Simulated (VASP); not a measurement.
# CsH (Pm-3m) in VASP: notebook

One crystal, CsH, is run at these levels: PBE; tasks: single point.

All numbers are computed with VASP 6.6.1; they aren't measurements. Logs are shortened: lines on timing, memory, paths and dates and some standing lists are left out, and cuts for length are marked.

### 1 Starting point

It takes space group Pm-3m (No. 221, cubic). The conventional cell has a = 3.818 Å, b = 3.818 Å, c = 3.818 Å, α = 90.00°, β = 90.00°, γ = 90.00°. Around Cs (site symmetry m-3m) lie 8 H at 3.31 Å. H (site symmetry m-3m) has 8 Cs at 3.31 Å as nearest neighbours.

The cell comes from a database or a generator and needn't be the stable form of this composition.

### 2 Single point, PBE

Contents of INCAR:

```
SYSTEM = CsH
  PREC = Accurate
  ENCUT = 500
  EDIFF = 1E-7
  ISMEAR = 0
  SIGMA = 0.02
  LREAL = .FALSE.
  LASPH = .TRUE.
  NELM = 80
  ALGO = Fast
  ISIF = 2
  LWAVE = .FALSE.
  LCHARG = .FALSE.
  GGA = PE
```

Contents of KPOINTS:

```
Automatic mesh
0
G
  3 3 3
  0 0 0
```

Contents of POSCAR:

```
CsH
1.0
    3.8184085400      0.0000000000      0.0000000000
    0.0000000000      3.8184085400      0.0000000000
    0.0000000000      0.0000000000      3.8184085400
Cs H
1 1
Direct
    0.0000000000      0.0000000000      0.0000000000
    0.5000000000      0.5000000000      0.5000000000
```

Potentials or basis: VASP PAW PBE potentials, release 64 (Cs_sv_GW, H_GW).

Run with:

```
cat potpaw_PBE.64/Cs_sv_GW/POTCAR potpaw_PBE.64/H_GW/POTCAR > POTCAR
mpirun -np 1 vasp_std > vasp.out
```

OUTCAR:

```text
SYSTEM = CsH
   PREC = Accurate
   ENCUT = 500
   EDIFF = 1E-7
   ISMEAR = 0
   LREAL = .FALSE.
   LASPH = .TRUE.
   NELM = 80
   ISIF = 2
   GGA = PE

 ion  position               nearest neighbor table
   1  0.000  0.000  0.000-
   2  0.500  0.500  0.500-

  LATTYP: Found a simple cubic cell.
 ALAT       =     3.8184085400

  Lattice vectors:

 A1 = (   3.8184085400,   0.0000000000,   0.0000000000)
 A2 = (   0.0000000000,   3.8184085400,   0.0000000000)
 A3 = (   0.0000000000,   0.0000000000,   3.8184085400)

Analysis of symmetry for initial positions (statically):
=====================================================================
 Subroutine PRICEL returns:
 Original cell was already a primitive cell.

 Routine SETGRP: Setting up the symmetry group for a
 simple cubic supercell.

 Subroutine GETGRP returns: Found 48 space group operations
 (whereof 48 operations were pure point group operations)
 out of a pool of 48 trial point group operations.

The static configuration has the point symmetry O_h .

Analysis of symmetry for dynamics (positions and initial velocities):
=====================================================================
 Subroutine PRICEL returns:
 Original cell was already a primitive cell.

 Routine SETGRP: Setting up the symmetry group for a
 simple cubic supercell.

 Subroutine GETGRP returns: Found 48 space group operations
 (whereof 48 operations were pure point group operations)
 out of a pool of 48 trial point group operations.

The dynamic configuration has the point symmetry O_h .

 Subroutine INISYM returns: Found 48 space group operations
 (whereof 48 operations are pure point group operations),
 and found     1 'primitive' translations

----------------------------------------------------------------------------------------

                                     Primitive cell

  volume of cell :      55.6733

  direct lattice vectors                    reciprocal lattice vectors
     3.818408540  0.000000000  0.000000000     0.261889211  0.000000000  0.000000000
     0.000000000  3.818408540  0.000000000     0.000000000  0.261889211  0.000000000
     0.000000000  0.000000000  3.818408540     0.000000000  0.000000000  0.261889211

  length of vectors
     3.818408540  3.818408540  3.818408540     0.261889211  0.261889211  0.261889211

  position of ions in fractional coordinates (direct lattice)
     0.000000000  0.000000000  0.000000000
     0.500000000  0.500000000  0.500000000

  ion indices of the primitive-cell ions
   primitive index   ion index
                 1           1
                 2           2

----------------------------------------------------------------------------------------

 KPOINTS: Automatic mesh

Automatic generation of k-mesh.
 Grid dimensions read from file:
 generate k-points for:    3    3    3

 Generating k-lattice:

  Cartesian coordinates                     Fractional coordinates (reciprocal lattice)
     0.087296404  0.000000000  0.000000000     0.333333333  0.000000000  0.000000000
     0.000000000  0.087296404  0.000000000     0.000000000  0.333333333  0.000000000
     0.000000000  0.000000000  0.087296404     0.000000000  0.000000000  0.333333333

  Length of vectors
     0.087296404  0.087296404  0.087296404

  Shift w.r.t. Gamma in fractional coordinates (k-lattice)
     0.000000000  0.000000000  0.000000000

 Subroutine IBZKPT returns following result:
 ===========================================

 Found      4 irreducible k-points:

 Following reciprocal coordinates:
            Coordinates               Weight
  0.000000  0.000000  0.000000      1.000000
  0.333333  0.000000  0.000000      6.000000
  0.333333  0.333333  0.000000     12.000000
  0.333333  0.333333  0.333333      8.000000
   k-points           NKPTS =      4   k-points in BZ     NKDIM =      4   number of bands    NBANDS=      9
   number of dos      NEDOS =    301   number of ions     NIONS =      2
   total plane-waves  NPLWV =  21952
   dimension x,y,z NGX =    28 NGY =   28 NGZ =   28
   dimension x,y,z NGXF=    56 NGYF=   56 NGZF=   56
   ions per type =               1   1
   NGX,Y,Z   is equivalent  to a cutoff of  12.19, 12.19, 12.19 a.u.
   NGXF,Y,Z  is equivalent  to a cutoff of  24.38, 24.38, 24.38 a.u.
 SYSTEM =  CsH
   PREC   = accura    normal or accurate (medium, high low for compatibility)
   ISTART =      0    job   : 0-new  1-cont  2-samecut
   ICHARG =      2    charge: 1-file 2-atom 10-const
   ISPIN  =      1    spin polarized calculation?
   LNONCOLLINEAR =      F non collinear calculations
   LSORBIT =      F    spin-orbit coupling
   LASPH  =      T    aspherical Exc in radial PAW
   ENCUT  =  500.0 eV  36.75 Ry    6.06 a.u.   6.96  6.96  6.96*2*pi/ulx,y,z
   NELM   =     80;   NELMIN=  2; NELMDL= -5     # of ELM steps
   EDIFF  = 0.1E-06   stopping-criterion for ELM
   LREAL  =      F    real-space projection
   EDIFFG = 0.1E-05   stopping-criterion for IOM
   NSW    =      0    number of steps for IOM
   IBRION =     -1    ionic relax: 0-MD 1-quasi-New 2-CG
   NFREE  =      0    steps in history (QN), initial steepest desc. (CG)
   ISIF   =      2    stress and relaxation
   ISYM   =      2    0-nonsym 1-usesym 2-fastsym
   POTIM  = 0.5000    time-step for ionic-motion
   TEBEG  =    0.0;   TEEND  =   0.0 temperature during run
   PSTRESS=    0.0 pullay stress
   NELECT =      10.0000    total number of electrons
   NUPDOWN=      -1.0000    fix difference up-down
   EMIN   =  10.00;   EMAX   =-10.00  energy-range for DOS
   EFERMI =   0.00;   METHOD = LEGACY
   ISMEAR =     0;   SIGMA  =   0.02  broadening in eV -4-tet -1-fermi 0-gaus
   EFERMI_NEDOS =   21; number of points for ismear=-14 and -15
   IALGO  =     68    algorithm
   IMIX   =      4    mixing-type and parameters
     AMIX     =   0.40;   BMIX     =  1.00
     AMIX_MAG =   1.60;   BMIX_MAG =  1.00
  volume/ion in A,a.u.               =      27.84       187.85
  Fermi-wavevector in a.u.,A,eV,Ry     =   0.923689  1.745519 11.608509  0.853201
  Thomas-Fermi vector in A             =   2.049353
   LORBIT       =      0    0 simple, 1 ext, 2 COOP (PROOUT), +10 PAW based schemes
   GGA     = PE    functional components
   LHFCALC =     F    Hartree Fock is set to
   AEXX    =    0.0000 exact exchange contribution
   IVDW    =     0    specifies the selected vdW correction
   LEPSILON=     F    determine dielectric tensor
   LRPA    =     F    only Hartree local field effects (RPA)
 non-spin polarized calculation
 RMM-DIIS sequential band-by-band and
 Gauss-broadening in eV      SIGMA  =   0.02
  energy-cutoff  :      500.00
  volume of cell :       55.67
 maximum number of plane-waves:      1426
 NGX is ok and might be reduce to    28
   NGX = 13   NGY = 13   NGZ = 13

 number of electron      10.0000002 magnetization

 Free energy of the ion-electron system (eV)
  ---------------------------------------------------
  ext. energy  EPLUGINS =         0.00000000
  ---------------------------------------------------
  free energy    TOTEN  =        -6.12730839 eV

  energy without entropy =       -6.12730839  energy(sigma->0) =       -6.12730839

 E-fermi :   1.3334     XC(G=0):  -7.9390

 val. band max:        1.1874148404   @ k =   0.3333   0.3333   0.3333
 cond. band min:       5.1670885121   @ k =   0.3333   0.0000   0.0000
 fundamental gap:      3.9796736718
 Fermi energy:         1.3334140963

 k-point     1 :       0.0000    0.0000    0.0000
  band No.  band energies     occupation
      1     -19.9736      2.00000
      2      -6.0577      2.00000
      3      -6.0577      2.00000
      4      -6.0577      2.00000
      5      -0.1491      2.00000
      6       5.1971      0.00000
      7       5.1971      0.00000
      8       8.9772      0.00000
      9      11.6744      0.00000

 k-point     2 :       0.3333    0.0000    0.0000
  band No.  band energies     occupation
      1     -19.8580      2.00000
      2      -7.2411      2.00000
      3      -5.9429      2.00000
      4      -5.9429      2.00000
      5       1.0462      2.00000
      6       5.1671      0.00000
      7       5.7391      0.00000
      8       8.3922      0.00000
      9       8.3925      0.00000

 k-point     3 :       0.3333    0.3333    0.0000
  band No.  band energies     occupation
      1     -19.7466      2.00000
      2      -7.0672      2.00000
      3      -6.9926      2.00000
      4      -5.8358      2.00000
      5       0.9544      2.00000
      6       5.5449      0.00000
      7       7.7060      0.00000
      8       8.0071      0.00000
      9       9.1129      0.00000

 k-point     4 :       0.3333    0.3333    0.3333
  band No.  band energies     occupation
      1     -19.6386      2.00000
      2      -6.9063      2.00000
      3      -6.8354      2.00000
      4      -6.8354      2.00000
      5       1.1874      2.00000
      6       5.5544      0.00000
      7       5.5544      0.00000
      8       7.2944      0.00000
      9       9.6433      0.00000

------------------------ aborting loop because EDIFF is reached ----------------------------------------

  FORCE on cell =-STRESS in cart. coord.  units (eV):
  Direction    XX          YY          ZZ          XY          YZ          ZX
  --------------------------------------------------------------------------------------
  -------------------------------------------------------------------------------------
  Total        0.0958112      0.0958112      0.0958112      0.0000000     -0.0000000      0.0000000
  in kB        2.7572730      2.7572730      2.7572730      0.0000000     -0.0000000      0.0000000
  external PRESSURE =       2.7572730 kB  Pullay stress =       0.0000000 kB

 VOLUME and BASIS-vectors are now :
 -----------------------------------------------------------------------------
  energy-cutoff  :      500.00
  volume of cell :       55.67
      direct lattice vectors                 reciprocal lattice vectors
     3.818408540  0.000000000  0.000000000     0.261889211  0.000000000  0.000000000
     0.000000000  3.818408540  0.000000000     0.000000000  0.261889211  0.000000000
     0.000000000  0.000000000  3.818408540     0.000000000  0.000000000  0.261889211

 POSITION                                       TOTAL-FORCE (eV/Angst)
 -----------------------------------------------------------------------------------
      0.00000      0.00000      0.00000         0.000000      0.000000      0.000000
      1.90920      1.90920      1.90920         0.000000      0.000000      0.000000
 -----------------------------------------------------------------------------------
    total drift:                               -0.000000      0.000000      0.000000

  FREE ENERGIE OF THE ION-ELECTRON SYSTEM (eV)
  ---------------------------------------------------
  free  energy   TOTEN  =        -6.1273083926 eV

  energy  without entropy=       -6.1273083926  energy(sigma->0) =       -6.12730839
```

Wall time 5.7 s (1 thread of AMD EPYC 9R45 (Zen 5), shared host); peak memory 0.12 GiB.

Results:

```yaml
Free_energy: -6.1273 eV
Pressure: 0.3 GPa
Band_gap_on_the_k_mesh: 3.98 eV, indirect (least direct gap 4.12 eV)
```

Caveat: the k mesh is coarse (spacing up to 0.55 Å⁻¹), so the values aren't converged; spin-orbit coupling is left out, which moves the levels of the heavy elements; an odd mesh through Γ misses points on the zone boundary, where band edges often lie.

### 3 Single point, PBE

Contents of INCAR:

```
ADDGRID = F ; ALGO = Normal
EDIFF = 1E-8 ; ENCUT = 900
GGA = PE ; ISIF = 2
ISMEAR = 0 ; LASPH = T
LCHARG = F ; LREAL = F
LWAVE = F ; NBANDS = 12
NELM = 100 ; PREC = Accurate
SIGMA = 0.02
```

Contents of KPOINTS:

```
k-points
0
Gamma
  9 9 9
```

POSCAR is that of step 2.

Potentials or basis: VASP PAW PBE potentials, release 64 (Cs_sv, H).

Run with:

```
cat potpaw_PBE.64/Cs_sv/POTCAR potpaw_PBE.64/H/POTCAR > POTCAR
mpirun -np 1 vasp_std > vasp.out
```

It took 40 s on 1 thread of Intel Xeon Platinum 8488C (Sapphire Rapids), shared host; peak memory 0.26 GiB.

It converged, with:

```yaml
Free_energy: -4.4451 eV
Pressure: 0.4 GPa
Band_gap_on_the_k_mesh: 2.90 eV, indirect (least direct gap 3.01 eV)
```

Levels at points of the mesh, in eV from the valence-band top:
```csv
k point,band 3,band 4,band 5,band 6,band 7,band 8
"(0.00, 0.00, 0.00)",-7.74,-7.74,-1.81,3.52,3.52,7.31
```

Caveat: spin-orbit coupling is left out, which moves the levels of the heavy elements; an odd mesh through Γ misses points on the zone boundary, where band edges often lie.

### 4 Single point, PBE

Contents of INCAR:

```
ADDGRID = F ; ALGO = Normal
EDIFF = 1E-6 ; ENCUT = 250
GGA = PE ; ISIF = 2
ISMEAR = 0 ; LASPH = T
LCHARG = F ; LREAL = F
LWAVE = F ; NBANDS = 12
NELM = 100 ; PREC = Accurate
SIGMA = 0.05
```

Contents of KPOINTS:

```
k-points
0
Gamma
  2 2 2
```

POSCAR is that of step 3.

Run with:

```
cat potpaw_PBE.64/Cs_sv/POTCAR potpaw_PBE.64/H/POTCAR > POTCAR
mpirun -np 1 vasp_std > vasp.out
```

Wall time 2.1 s (1 thread of Intel Xeon Platinum 8488C (Sapphire Rapids), shared host); peak memory 0.11 GiB.

These settings aren't checked as converged: the numbers below hold their error.

Results:

| Item | Value |
| --- | --- |
| Free energy | -4.2279 eV |
| Band gap on the k mesh | 2.55 eV, indirect (least direct gap 2.62 eV) |

Caveat: the k mesh is coarse (spacing up to 0.82 Å⁻¹), so the values aren't converged; the cutoff is under 1.25 times the usual one of these potentials, so pressure, stress and relaxed cells hold a basis-set (Pulay) error; spin-orbit coupling is left out, which moves the levels of the heavy elements.
